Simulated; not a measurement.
# MoSe2: stress in a strained cell

Aim: deform MoSe2 (zz strain of -2 %) and compute stress, forces and field gradients with LAPW, PAW and all-electron datasets made for the crystal.

Program: an electronic-structure code. Level of theory: DFT LDA, scalar-relativistic. These are calculated values, not measurements.

## 1. Starting point

It takes space group R3m (No. 160, trigonal). The conventional cell has a = 3.292 Å, b = 3.292 Å, c = 19.392 Å, α = 90.00°, β = 90.00°, γ = 120.00°. Mo (site symmetry 3m) is surrounded by 6 Se at 2.49 Å. Se (site symmetry 3m) has 3 Mo at 2.49 Å as nearest neighbours.

As a file:

```cif
data_structure
_symmetry_space_group_name_H-M 'P 1'
_symmetry_Int_Tables_number 1
_cell_length_a 6.7376
_cell_length_b 6.7376
_cell_length_c 6.7376
_cell_angle_alpha 28.281
_cell_angle_beta 28.281
_cell_angle_gamma 28.281
_cell_volume 60.67
loop_
_atom_site_label
_atom_site_type_symbol
_atom_site_fract_x
_atom_site_fract_y
_atom_site_fract_z
_atom_site_occupancy
Mo1 Mo 0.66670 0.66670 0.66670 1
Se1 Se 0.25037 0.25037 0.25037 1
Se2 Se 0.41670 0.41670 0.41670 1
```

Atoms are numbered in the order of the input: Mo1, Se2, Se3.

## 2. The deformed structure

Space group R3m before, R3m after.

## 3. Full-potential LAPW

File input.yaml:

```yaml
crystal:
  lattice:
    - [1.6460009463, 0.9503190894, 6.33472]
    - [-1.6460009463, 0.9503190894, 6.33472]
    - [0.0, -1.9006381789, 6.33472]
  atoms:
    - { symbol: Mo, position: [0.6667, 0.6667, 0.6667] }
    - { symbol: Se, position: [0.2503666667, 0.2503666667, 0.2503666667] }
    - { symbol: Se, position: [0.4167, 0.4167, 0.4167] }
kpoints:
  mp_grid: { grid: [13, 13, 13] }
  band_path:
    path:
      - [0.0, 0.0, 0.0]
      - [-0.5, -0.5, -0.5]
      - [-0.5, -0.1816701742, -0.8183298258]
      - [-0.1816701742, 0.1816701742, -0.5]
      - [0.0, 0.0, -0.5]
      - [0.0, 0.0, 0.0]
      - [0.0, 0.3408350871, -0.3408350871]
      - [-0.3408350871, 0.0, -0.6591649129]
      - [-0.5, 0.0, -0.5]
    npoints: 5
scf:
  occupations: { method: fermi_dirac, width: 0.08 }
hamiltonian:
  xc: lda
  pseudopotentials: { kind: all_electron, lapw: { basis_error: 0.001 } }
output:
  forces: true
  stress: true
  eigenvalues: true
```

Run with:

```console
dft run input.yaml --threads 1 --pin off --max-ram 6144MiB --backend cpu --events-out ev --progress --plain --runs-dir out
```

The log of the run, shortened:

```text
LAPW: plane waves up to 8.890 Å⁻¹, error target 1.0e-3 eV per atom; small_component_spin mean_spin; Se in spheres of 1.222 Å, 24 of its electrons in bands, Dirac shells []; Mo in spheres of 1.248 Å, 32 of its electrons in bands, Dirac shells []
[...]
Pseudopotentials: kind: all_electron
Pseudopotential: Mo, LAPW, valence charge 32, Koelling and Harmon's equation, gaussian nucleus
Pseudopotential: Se, LAPW, valence charge 24, Koelling and Harmon's equation, gaussian nucleus
Functional definition: SPW92
[...]
Crystal: 3 atoms, lattice volume = 59.454 Å³
Basis set: ecut = 301.0791116610925 eV, 719 PW (Γ), FFT grids on a1−a3, a2−a3, a3, exchange–correlation at level 2
Bands: 48, of which v1, the nominal top of the filled ones, is band 40 counted from 1 (39 counted from 0)
Symmetry: 6 space group operations
Space group: R3m (ITA 160), of the structure as read, at distance tolerance 3.9e-5 Å
k-points: 231 of 2197 (time reversal used)
[...]
SCF iter   1: F=—  HF=-242147.753328 eV  |F-HF|=—  |Δ(HF+E_count)|=         —  Δρ=5.09e-2  dr2=1.96e0  ethr=2.45e-3  ⟨swp⟩=2.0  Hψ=69693  notcnv=0
[...]
the basis was enlarged: its passes take 167.9 KiB over the memory plan, 1 of 1 planned eigensolver slots
[...]
SCF iter  10: F=-242146.848937 eV  HF=-242146.848937 eV  |F-HF|=7.77e-8  |Δ(HF+E_count)|=   5.71e-8  Δρ=5.81e-6  dr2=4.66e-8  ethr=2.10e-10  ⟨swp⟩=2.6  Hψ=33052  notcnv=0
[...]
NSCF: frozen V_eff on 41 k-points
SCF converged after 10 iterations
Free energy (F): -242146.848937 eV
[...]
E sigma→0 (E₀):  -242146.848757 eV
Entropy (-TS):   -0.000359 eV (-0.120 meV/atom)
Fermi energy:    14.066878 eV
[...]
--- Forces (eV/Å), atoms counted from 1 ---
  atom   1  Mo    -0.00000000    -0.00000000     0.11176993
  atom   2  Se    -0.00000000     0.00000000    -1.21392425
  atom   3  Se    -0.00000000    -0.00000000     1.10208371
[...]
--- Stress (GPa, compression-positive) ---
        0.785202       0.000000       0.000000
        0.000000       0.785202      -0.000000
        0.000000      -0.000000       9.030112
  P = ⅓ Tr σ = 3.5335 GPa (35.335 kbar)
--- Band table (eV; the first three rows and the last of 231) ---
[...]
```

It took 3.7 min on 1 thread of Intel Xeon Platinum 8488C (Sapphire Rapids), shared host; peak memory 1.2 GiB.

In short: pressure 3.53 GPa; gap 0.60 eV, indirect from T to S0–S2; largest force 1.214 eV/Å.

## 4. PAW with frozen cores

File input.yaml:

```yaml
crystal:
  lattice:
    - [1.6460009463, 0.9503190894, 6.33472]
    - [-1.6460009463, 0.9503190894, 6.33472]
    - [0.0, -1.9006381789, 6.33472]
  atoms:
    - { symbol: Mo, position: [0.6667, 0.6667, 0.6667] }
    - { symbol: Se, position: [0.2503666667, 0.2503666667, 0.2503666667] }
    - { symbol: Se, position: [0.4167, 0.4167, 0.4167] }
kpoints:
  mp_grid: { grid: [13, 13, 13] }
scf:
  occupations: { method: fermi_dirac, width: 0.08 }
hamiltonian:
  xc: lda
  pseudopotentials: { kind: paw }
output:
  forces: true
  stress: true
  eigenvalues: true
  efg: { contact_densities: true }
```

Run with:

```console
dft run input.yaml --threads 1 --pin off --max-ram 6144MiB --backend cpu --events-out ev --progress --plain --runs-dir out
```

The log of the run, shortened:

```text
[...]
Mo: output.efg is read without spin–orbit coupling, which moves field gradients at and beside such atoms by some per cent and up to a factor of two; PAW files take it under magnetization.noncollinear and magnetization.spin_orbit
[...]
Pseudopotentials: kind: paw
Pseudopotential: Mo, paw, valence charge 14, recommended cutoff 420 eV (normal)
Pseudopotential: Se, paw, valence charge 16, recommended cutoff 420 eV (normal)
[... 1 set-up line as earlier in the session ...]
[...]
Crystal: 3 atoms, lattice volume = 59.454 Å³
Basis set: ecut = 420 eV, 1179 PW (Γ), FFT grids on a1−a3, a2−a3, a3
Bands: 28, of which v1, the nominal top of the filled ones, is band 23 counted from 1 (22 counted from 0)
[... 2 set-up lines as earlier in the session ...]
k-points: 231 of 2197 (time reversal used)
[...]
  atom   1  Mo     0.00000000    -0.00000000     0.11210360
  atom   2  Se    -0.00000000     0.00000000    -1.20905877
  atom   3  Se     0.00000000    -0.00000000     1.09693642
[...]
--- Stress (GPa, compression-positive) ---
        0.746945       0.000000      -0.000000
        0.000000       0.746945      -0.000000
        0.000000      -0.000000       8.982907
  P = ⅓ Tr σ = 3.4923 GPa (34.923 kbar)
--- PAW observables at the nuclei: V_zz in 10²¹ V/m², potentials from the cell's mean, atoms counted from 1 ---
  atom   1  Mo V_zz =    -9.168768   η = 0.0000   by run symmetry: allowed
            electrostatic potential = -6353.315211 V   contact ρ = 592708.787947 e/Å³
  atom   2  Se V_zz =   -11.818039   η = 0.0000   by run symmetry: allowed
            electrostatic potential = -4714.381963 V   contact ρ = 261631.113637 e/Å³
  atom   3  Se V_zz =   -12.068256   η = 0.0000   by run symmetry: allowed
            electrostatic potential = -4714.381761 V   contact ρ = 261631.169617 e/Å³
--- Band table (eV; the first three rows and the last of 231) ---
[...]
```

It took 20 s on 1 thread of Intel Xeon Platinum 8488C (Sapphire Rapids), shared host; peak memory 0.62 GiB.

In short: pressure 3.49 GPa; gap on the k mesh 0.67 eV (an odd mesh misses the zone boundary); largest force 1.209 eV/Å; Vzz Mo1 -9.17 (η = 0.00), Se2 -11.82 (η = 0.00), Se3 -12.07 (η = 0.00) (10²¹ V/m²).

## 5. Datasets made for this crystal

Edit input.yaml of step 4 so:

```diff
@@ -15,3 +15,3 @@
   xc: lda
-  pseudopotentials: { kind: paw }
+  pseudopotentials: { kind: all_electron, datasets: crystal }
 output:
```

Run with:

```console
dft run input.yaml --threads 1 --pin off --max-ram 6144MiB --backend cpu --events-out ev --progress --plain --runs-dir out
```

The log of the run, shortened:

```text
[...]
band count auto-derived: 15 (N_el = 18.0; filled up to band 9; 13 by the electrons, moments and atoms)
Mo: output.efg is read without spin–orbit coupling, which moves field gradients at and beside such atoms by some per cent and up to a factor of two; PAW files take it under magnetization.noncollinear and magnetization.spin_orbit
[...]
[... 1 set-up line as earlier in the session ...]
Pseudopotential: Mo, paw, valence charge 14, recommended cutoff 300 eV (normal), Koelling and Harmon's equation, gaussian nucleus
Pseudopotential: Se, paw, valence charge 16, recommended cutoff 300 eV (normal), Koelling and Harmon's equation, gaussian nucleus
[... 1 set-up line as earlier in the session ...]
[...]
Crystal: 3 atoms, lattice volume = 59.454 Å³
Basis set: ecut = 300 eV, 713 PW (Γ), FFT grids on a1−a3, a2−a3, a3
Bands: 15, of which v1, the nominal top of the filled ones, is band 9 counted from 1 (8 counted from 0)
[...]
        0.783710       0.000000      -0.000000
        0.000000       0.783710      -0.000000
        0.000000      -0.000000       9.029830
  P = ⅓ Tr σ = 3.5324 GPa (35.324 kbar)
  It holds what live shells' own plane waves past their cutoff add
--- PAW observables at the nuclei: V_zz in 10²¹ V/m², potentials from the cell's mean, atoms counted from 1 ---
  atom   1  Mo V_zz =    -9.254127   η = 0.0000   by run symmetry: allowed
            electrostatic potential = -6349.313444 V   contact ρ = 592750.493225 e/Å³
  atom   2  Se V_zz =   -11.977840   η = 0.0000   by run symmetry: allowed
            electrostatic potential = -4710.851863 V   contact ρ = 261696.814774 e/Å³
  atom   3  Se V_zz =   -12.231889   η = 0.0000   by run symmetry: allowed
            electrostatic potential = -4710.853184 V   contact ρ = 261696.873818 e/Å³
--- Band table (eV; the first three rows and the last of 231) ---
  k-point 0: bands = ["-1.5526", "0.0615", "6.8734", "10.5587", "10.5587", "11.6663", "11.6663", "12.6375", "13.0005", "16.0247", "16.0247", "16.5881", "16.5881"]
[...]
```

Wall time 53 s (1 thread of Intel Xeon Platinum 8488C (Sapphire Rapids), shared host); peak memory 1.4 GiB.

This run gives: pressure 3.53 GPa; gap on the k mesh 0.67 eV (an odd mesh misses the zone boundary); largest force 1.215 eV/Å; Vzz Mo1 -9.25 (η = 0.00), Se2 -11.98 (η = 0.00), Se3 -12.23 (η = 0.00) (10²¹ V/m²).

## 6. Side by side

Stress (GPa, compression positive):

```csv
method,xx,yy,zz,yz,xz,xy
LAPW,0.79,0.79,9.03,0.00,0.00,0.00
PAW,0.75,0.75,8.98,0.00,0.00,0.00
crystal datasets,0.78,0.78,9.03,0.00,0.00,0.00
```

Forces (eV/Å):

```csv
atom,LAPW x,LAPW y,LAPW z,PAW x,PAW y,PAW z,crystal datasets x,crystal datasets y,crystal datasets z
Mo1,0.000,0.000,0.112,0.000,0.000,0.112,0.000,0.000,0.112
Se2,0.000,0.000,-1.214,0.000,0.000,-1.209,0.000,0.000,-1.215
Se3,0.000,0.000,1.102,0.000,0.000,1.097,0.000,0.000,1.102
```

| method | pressure (GPa) | gap on the k mesh (eV) | largest force (eV/Å) | Vzz Mo1 (10²¹ V/m²) | Vzz Se2 (10²¹ V/m²) | Vzz Se3 (10²¹ V/m²) | SCF cycles, all passes |
| --- | --- | --- | --- | --- | --- | --- | --- |
| LAPW | 3.53 | 0.67 | 1.214 | – | – | – | 10 |
| PAW | 3.49 | 0.67 | 1.209 | -9.17 | -11.82 | -12.07 | 7 |
| crystal datasets | 3.53 | 0.67 | 1.215 | -9.25 | -11.98 | -12.23 | 12 |

## 7. Outcome

```
                                 quantity                                           value
                                 pressure  LAPW 3.53, PAW 3.49, crystal datasets 3.53 GPa
largest shear or deviatoric stress (LAPW)                                        5.50 GPa
```

The largest part of the stress beyond the pressure is 5.50 GPa in size, in the zz component; the atoms are carried along and not relaxed. No run of the undeformed cell stands beside it, so the pressure holds what the given cell had before the change. PAW: stress within 0.05 GPa of LAPW, forces within 5 meV/Å. Crystal datasets: stress within 0.01 GPa of LAPW, forces within 1 meV/Å.
